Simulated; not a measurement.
# MgSc: what symmetry allows forces and stress to be

```xyz
4
Lattice="5.3167 0.0000 0.0000 0.0000 3.2367 -0.0016 0.0000 -0.0026 5.7890" Properties=species:S:1:pos:R:3 pbc="T T T"
Mg    3.9876    1.5071    4.5763
Mg    1.3292    1.6680    1.1649
Sc    3.9876    0.0438    1.6941
Sc    1.3292    0.0127    4.1411
```

Level of theory: DFT PBEsol, scalar-relativistic, plane waves, PAW.

Cutoff 420 eV; k points 8×12×6 on the computed 4-atom cell (Γ-centred); Gaussian smearing, width 0.10 eV; no spin polarisation.

This distorted cell has space group Pm, with 2 operations.

Question: Without a calculation: in which directions can each atom feel a force?

Answer: A force must be left unchanged by every operation that keeps its atom in place, so it lies in the space that those operations leave fixed. Atoms that the group maps onto each other feel forces of one size.
```
atom site symmetry operations at the site equivalent to atom allowed force (Cartesian)
 Mg1              m                       2                   1  in the plane normal to (1.00, 0.00, 0.00)
 Mg2              m                       2                   2  in the plane normal to (1.00, 0.00, 0.00)
 Sc3              m                       2                   3  in the plane normal to (1.00, 0.00, 0.00)
 Sc4              m                       2                   4  in the plane normal to (1.00, 0.00, 0.00)
```

That leaves 8 independent force components of 12, tied by 2 conditions that the forces sum to zero, so 6 remain. A relaxation in this cell that keeps the symmetry moves the atoms in these directions alone.

Question: And the stress tensor?

Answer: It must be invariant under the point group, which leaves 4 independent components: xz, xy vanish.

Question: Do the computed values obey this?

Answer: Yes. Forces (eV/Å):
```
Mg1  0.000  0.372  0.127
Mg2  0.000 -0.068  0.066
Sc3  0.000 -0.128  0.201
Sc4  0.000 -0.176 -0.394
```

Stress (GPa, compression positive, xx yy zz yz xz xy): -1.95 -1.03 -7.51 0.18 0.00 0.00. The program imposes the same operations on density, forces and stress, so this confirms the analysis and is no independent test of the calculation.

Run time: the PBEsol single point behind this (4 atoms in its input) took 41 s of wall time on one thread (processor not recorded). The program was a development build.
